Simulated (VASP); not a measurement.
# La8H15 (a cell with a defect) in VASP: single point with PBE

Aim: the single point of La8H15 (a cell with a defect) with PBE.

Everything below comes from runs of VASP 6.6.1. Logs are shortened: lines on timing, memory, paths and dates and some standing lists are left out, and cuts for length are marked.

**1. Starting point**

The cell holds a defect, 23 atoms: a = 8.175 Å, b = 8.175 Å, c = 8.175 Å, α = 60.00°, β = 60.00°, γ = 60.00°.

**2. Single point, PBE**

Input file INCAR:

```
PREC = Accurate
ENCUT = 520
EDIFF = 1E-7
ISMEAR = -1
SIGMA = 0.05
LREAL = Auto
LASPH = True
NELM = 100
ALGO = Fast
ISIF = 2
LWAVE = False
LCHARG = False
GGA = PE
NELECT = 104.0
NBANDS = 68
```

Input file KPOINTS:

```
Automatic mesh
0
Gamma
  2 2 2
```

Input file POSCAR:

```
La8H15
1.0
    0.0000000000      5.7803400000      5.7803400000
    5.7803400000      0.0000000000      5.7803400000
    5.7803400000      5.7803400000      0.0000000000
La H
8 15
Direct
    0.0033043039     -0.0033562040      0.0020760024
   -0.0009774512      0.0041087548      0.5007750409
    0.0007093008      0.4985519883      0.0003460004
    0.0002681503      0.5006539408      0.4995986395
    0.4976523872      0.0007785009      0.0019203023
    0.5020984925     -0.0012456015      0.4975831871
    0.5007058408      0.5010864413     -0.0012715515
    0.4975831871      0.4992439891      0.5010950913
    0.1088171284      0.0648231765      0.1600251888
    0.1038606726      0.1096561794      0.6403689056
    0.3547801686      0.3887401087      0.8851468945
    0.1503717774      0.6067809160      0.0950809122
    0.3727289398      0.9058463689      0.3486992115
    0.1123117325      0.6371943519      0.6393049544
    0.3726510897      0.9000422120      0.8485919513
    0.6279907410      0.1135573340      0.1616859908
    0.8504776536      0.3801938986      0.3767511946
    0.6686544390      0.1307103042      0.5807357353
    0.8576052620      0.3300757395      0.9071525204
    0.6036150123      0.6203268320      0.1293003526
    0.8756837833      0.8943332053      0.3579806724
    0.6215983835      0.6381718030      0.6332066972
    0.8678468741      0.8486957515      0.8790399873
```

Potentials or basis: VASP PAW PBE potentials, release 64 (La, H).

Launch:

```bash
$ cat potpaw_PBE.64/La/POTCAR potpaw_PBE.64/H/POTCAR > POTCAR
$ mpirun -np 1 vasp_std > vasp.out
```

OUTCAR:

```text
PREC = Accurate
   ENCUT = 520
   EDIFF = 1E-7
   ISMEAR = -1
   LREAL = Auto
   LASPH = True
   NELM = 100
   ISIF = 2
   GGA = PE
   NELECT = 104.0

 ion  position               nearest neighbor table
   1  0.003  0.997  0.002-  19 2.24   9 2.24
   2  0.999  0.004  0.501-  18 2.22
   3  0.001  0.499  0.000-
   4  0.000  0.501  0.500-
   5  0.498  0.001  0.002-
   6  0.502  0.999  0.498-  16 2.25
   7  0.501  0.501  0.999-
   8  0.498  0.499  0.501-
   9  0.109  0.065  0.160-   1 2.24
  10  0.104  0.110  0.640-
  11  0.355  0.389  0.885-
  12  0.150  0.607  0.095-
  13  0.373  0.906  0.349-
  14  0.112  0.637  0.639-
  15  0.373  0.900  0.849-
  16  0.628  0.114  0.162-   6 2.25
  17  0.850  0.380  0.377-
  18  0.669  0.131  0.581-   2 2.22
  19  0.858  0.330  0.907-   1 2.24
  20  0.604  0.620  0.129-
  21  0.876  0.894  0.358-
  22  0.622  0.638  0.633-
  23  0.868  0.849  0.879-

  LATTYP: Found a face centered cubic cell.
 ALAT       =    11.5606800000

  Lattice vectors:

 A1 = (   0.0000000000,   5.7803400000,   5.7803400000)
 A2 = (   5.7803400000,   0.0000000000,   5.7803400000)
 A3 = (   5.7803400000,   5.7803400000,   0.0000000000)

Analysis of symmetry for initial positions (statically):
=====================================================================
 Subroutine PRICEL returns:
 Original cell was already a primitive cell.

 Routine SETGRP: Setting up the symmetry group for a
 face centered cubic supercell.

 Subroutine GETGRP returns: Found  1 space group operations
 (whereof  1 operations were pure point group operations)
 out of a pool of 48 trial point group operations.

The static configuration has the point symmetry C_1 .

Analysis of symmetry for dynamics (positions and initial velocities):
=====================================================================
 Subroutine PRICEL returns:
 Original cell was already a primitive cell.

 Routine SETGRP: Setting up the symmetry group for a
 face centered cubic supercell.

 Subroutine GETGRP returns: Found  1 space group operations
 (whereof  1 operations were pure point group operations)
 out of a pool of 48 trial point group operations.

The dynamic configuration has the point symmetry C_1 .

 Subroutine INISYM returns: Found  1 space group operations
 (whereof  1 operations are pure point group operations),
 and found     1 'primitive' translations

----------------------------------------------------------------------------------------

                                     Primitive cell

  volume of cell :     386.2693

  direct lattice vectors                    reciprocal lattice vectors
     0.000000000  5.780340000  5.780340000    -0.086500102  0.086500102  0.086500102
     5.780340000  0.000000000  5.780340000     0.086500102 -0.086500102  0.086500102
     5.780340000  5.780340000  0.000000000     0.086500102  0.086500102 -0.086500102

  length of vectors
     8.174635223  8.174635223  8.174635223     0.149822572  0.149822572  0.149822572

  position of ions in fractional coordinates (direct lattice)
     0.003304304  0.996643796  0.002076002
     0.999022549  0.004108755  0.500775041
     0.000709301  0.498551988  0.000346000
     0.000268150  0.500653941  0.499598640
     0.497652387  0.000778501  0.001920302
     0.502098492  0.998754398  0.497583187
[... 15 lines left out ...]
     0.621598384  0.638171803  0.633206697
     0.867846874  0.848695752  0.879039987

  ion indices of the primitive-cell ions
   primitive index   ion index
                 1           1
                 2           2
                 3           3
                 4           4
                 5           5
                 6           6
[... 15 lines left out ...]
                22          22
                23          23

----------------------------------------------------------------------------------------

 KPOINTS: Automatic mesh

Automatic generation of k-mesh.
 Grid dimensions read from file:
 generate k-points for:    2    2    2

 Generating k-lattice:

  Cartesian coordinates                     Fractional coordinates (reciprocal lattice)
    -0.043250051  0.043250051  0.043250051     0.500000000  0.000000000  0.000000000
     0.043250051 -0.043250051  0.043250051     0.000000000  0.500000000  0.000000000
     0.043250051  0.043250051 -0.043250051     0.000000000  0.000000000  0.500000000

  Length of vectors
     0.074911286  0.074911286  0.074911286

  Shift w.r.t. Gamma in fractional coordinates (k-lattice)
     0.000000000  0.000000000  0.000000000

 Subroutine IBZKPT returns following result:
 ===========================================

 Found      8 irreducible k-points:

 Following reciprocal coordinates:
            Coordinates               Weight
  0.000000  0.000000  0.000000      1.000000
  0.500000  0.000000  0.000000      1.000000
  0.000000  0.500000  0.000000      1.000000
  0.000000  0.000000  0.500000      1.000000
  0.500000  0.500000  0.500000      1.000000
  0.500000  0.500000  0.000000      1.000000
  0.000000  0.500000  0.500000      1.000000
  0.500000  0.000000  0.500000      1.000000
   k-points           NKPTS =      8   k-points in BZ     NKDIM =      8   number of bands    NBANDS=     68
   number of dos      NEDOS =    301   number of ions     NIONS =     23
   total plane-waves  NPLWV = 262144
   dimension x,y,z NGX =    64 NGY =   64 NGZ =   64
   dimension x,y,z NGXF=   128 NGYF=  128 NGZF=  128
   ions per type =               8  15
   NGX,Y,Z   is equivalent  to a cutoff of  13.02, 13.02, 13.02 a.u.
   NGXF,Y,Z  is equivalent  to a cutoff of  26.03, 26.03, 26.03 a.u.
 SYSTEM =  unknown system
   PREC   = accura    normal or accurate (medium, high low for compatibility)
   ISTART =      0    job   : 0-new  1-cont  2-samecut
   ICHARG =      2    charge: 1-file 2-atom 10-const
   ISPIN  =      1    spin polarized calculation?
   LNONCOLLINEAR =      F non collinear calculations
   LSORBIT =      F    spin-orbit coupling
   LASPH  =      T    aspherical Exc in radial PAW
   ENCUT  =  520.0 eV  38.22 Ry    6.18 a.u.  15.20 15.20 15.20*2*pi/ulx,y,z
   NELM   =    100;   NELMIN=  2; NELMDL= -5     # of ELM steps
   EDIFF  = 0.1E-06   stopping-criterion for ELM
   LREAL  =      T    real-space projection
   EDIFFG = 0.1E-05   stopping-criterion for IOM
   NSW    =      0    number of steps for IOM
   IBRION =     -1    ionic relax: 0-MD 1-quasi-New 2-CG
   NFREE  =      0    steps in history (QN), initial steepest desc. (CG)
   ISIF   =      2    stress and relaxation
   ISYM   =      2    0-nonsym 1-usesym 2-fastsym
   POTIM  = 0.5000    time-step for ionic-motion
   TEBEG  =    0.0;   TEEND  =   0.0 temperature during run
   PSTRESS=    0.0 pullay stress
   NELECT =     104.0000    total number of electrons
   NUPDOWN=      -1.0000    fix difference up-down
   EMIN   =  10.00;   EMAX   =-10.00  energy-range for DOS
   EFERMI =   0.00;   METHOD = LEGACY
   ISMEAR =    -1;   SIGMA  =   0.05  broadening in eV -4-tet -1-fermi 0-gaus
   EFERMI_NEDOS =   21; number of points for ismear=-14 and -15
   IALGO  =     68    algorithm
   IMIX   =      4    mixing-type and parameters
     AMIX     =   0.40;   BMIX     =  1.00
     AMIX_MAG =   1.60;   BMIX_MAG =  1.00
  volume/ion in A,a.u.               =      16.79       113.33
  Fermi-wavevector in a.u.,A,eV,Ry     =   1.057116  1.997659 15.204426  1.117494
  Thomas-Fermi vector in A             =   2.192377
   LORBIT       =      0    0 simple, 1 ext, 2 COOP (PROOUT), +10 PAW based schemes
   GGA     = PE    functional components
   LHFCALC =     F    Hartree Fock is set to
   AEXX    =    0.0000 exact exchange contribution
   IVDW    =     0    specifies the selected vdW correction
   LEPSILON=     F    determine dielectric tensor
   LRPA    =     F    only Hartree local field effects (RPA)
 non-spin polarized calculation
 RMM-DIIS sequential band-by-band and
  energy-cutoff  :      520.00
  volume of cell :      386.27
 maximum number of plane-waves:     10478
 NGX is ok and might be reduce to    64
   NGX = 31   NGY = 31   NGZ = 31

 number of electron     103.9999999 magnetization

 Free energy of the ion-electron system (eV)
  ---------------------------------------------------
  ext. energy  EPLUGINS =         0.00000000
  ---------------------------------------------------
  free energy    TOTEN  =       -96.45506341 eV

  energy without entropy =      -96.34965945  energy(sigma->0) =      -96.40236143

 E-fermi :   6.0033     XC(G=0):  -9.1799

 val. band max:        5.9958433071   @ k =   0.0000   0.0000   0.5000
 cond. band min:       6.0055176114   @ k =   0.5000   0.0000   0.0000
 fundamental gap:      0.0096743043
 Fermi energy:         6.0032581793

 k-point     1 :       0.0000    0.0000    0.0000
  band No.  band energies     occupation
      1     -27.3600      2.00000
      2     -27.2459      2.00000
      3     -27.1614      2.00000
      4     -27.0731      2.00000
      5     -26.9908      2.00000
      6     -26.9399      2.00000
[... 56 lines left out ...]
     63       7.0852      0.00000
     64       7.1207      0.00000

 k-point     2 :       0.5000    0.0000    0.0000
  band No.  band energies     occupation
      1     -27.3582      2.00000
      2     -27.2437      2.00000
      3     -27.1607      2.00000
      4     -27.0745      2.00000
      5     -26.9916      2.00000
      6     -26.9379      2.00000
[... 56 lines left out ...]
     63       7.2520      0.00000
     64       7.3014      0.00000

 k-point     3 :       0.0000    0.5000    0.0000
  band No.  band energies     occupation
      1     -27.3588      2.00000
      2     -27.2418      2.00000
      3     -27.1633      2.00000
      4     -27.0729      2.00000
      5     -26.9877      2.00000
      6     -26.9444      2.00000
[... 324 lines left out ...]
     63       7.2575      0.00000
     64       7.3275      0.00000

 k-point     8 :       0.5000    0.0000    0.5000
  band No.  band energies     occupation
      1     -27.3578      2.00000
      2     -27.2414      2.00000
      3     -27.1639      2.00000
      4     -27.0726      2.00000
      5     -26.9896      2.00000
      6     -26.9429      2.00000
[... 56 lines left out ...]
     63       7.2537      0.00000
     64       7.2975      0.00000
 [bands above 64 left out]

------------------------ aborting loop because EDIFF is reached ----------------------------------------

  FORCE on cell =-STRESS in cart. coord.  units (eV):
  Direction    XX          YY          ZZ          XY          YZ          ZX
  --------------------------------------------------------------------------------------
  -------------------------------------------------------------------------------------
  Total        1.1321558      1.1109059      0.5239865      0.6186700      0.1548026     -1.3726417
  in kB        4.6959842      4.6078434      2.1734043      2.5661350      0.6420943     -5.6934778
  external PRESSURE =       3.8257440 kB  Pullay stress =       0.0000000 kB

 VOLUME and BASIS-vectors are now :
 -----------------------------------------------------------------------------
  energy-cutoff  :      520.00
  volume of cell :      386.27
      direct lattice vectors                 reciprocal lattice vectors
     0.000000000  5.780340000  5.780340000    -0.086500102  0.086500102  0.086500102
     5.780340000  0.000000000  5.780340000     0.086500102 -0.086500102  0.086500102
     5.780340000  5.780340000  0.000000000     0.086500102  0.086500102 -0.086500102

 POSITION                                       TOTAL-FORCE (eV/Angst)
 -----------------------------------------------------------------------------------
      5.77294      0.03110      5.78004        -0.549279     -0.109476     -0.579380
      2.91840      8.66934      5.79844        -0.370006      0.187565     -0.095177
      2.88380      0.00610      2.88590        -0.059380     -0.111697     -0.521132
      5.78180      2.88940      2.89550         0.161086     -0.183487     -0.378507
      0.01560      2.88770      2.88110        -0.144746     -0.191579     -0.073637
      8.64934      5.77850      8.67544         0.121164      0.179025     -0.110610
[... 15 lines left out ...]
      7.34900      7.25320      7.28190        -0.256326     -0.010570     -0.096776
      9.98690     10.09760      9.92220         0.299724     -0.060752      0.263320
 -----------------------------------------------------------------------------------
    total drift:                                0.000702     -0.000921      0.001516

  FREE ENERGIE OF THE ION-ELECTRON SYSTEM (eV)
  ---------------------------------------------------
  free  energy   TOTEN  =       -96.4550634138 eV

  energy  without entropy=      -96.3496594512  energy(sigma->0) =      -96.40236143
```

Wall time 31 min (1 thread of Intel Xeon 6975P-C (Granite Rapids), shared host); peak memory 0.66 GiB.

What came out:

| Property | Result |
| --- | --- |
| Free energy | -96.4551 eV |
| Largest force | 1.025 eV/Å |
| Band gap on the k mesh | none (metal or under the smearing width) |

Forces in eV/Å, atoms in the order of the input:
```
La  -0.549 -0.109 -0.579
La  -0.370  0.188 -0.095
La  -0.059 -0.112 -0.521
La   0.161 -0.183 -0.379
La  -0.145 -0.192 -0.074
La   0.121  0.179 -0.111
La  -0.308 -0.164 -0.064
La   0.325  0.020  0.123
H    0.173  0.049  0.936
H    0.090  0.070  0.514
H   -0.391  0.157  0.070
H    0.596 -0.015 -0.150
H    0.013  0.388 -0.285
H   -0.328 -0.061 -0.026
H    0.173  0.484 -0.282
H   -0.498 -0.672  0.365
H   -0.101  0.285  0.324
H    0.635 -0.416 -0.688
H    0.298 -0.307  0.816
H    0.135  0.211  0.335
H   -0.015  0.272 -0.396
H   -0.256 -0.011 -0.097
H    0.300 -0.061  0.263
```

Caveat: the k mesh is coarse (spacing up to 0.47 Å⁻¹), so the values aren't converged; the cell carries a net charge on a neutralising background, which shifts energy and pressure; the cell is charged against a uniform background, so pressure and absolute levels hang on convention.
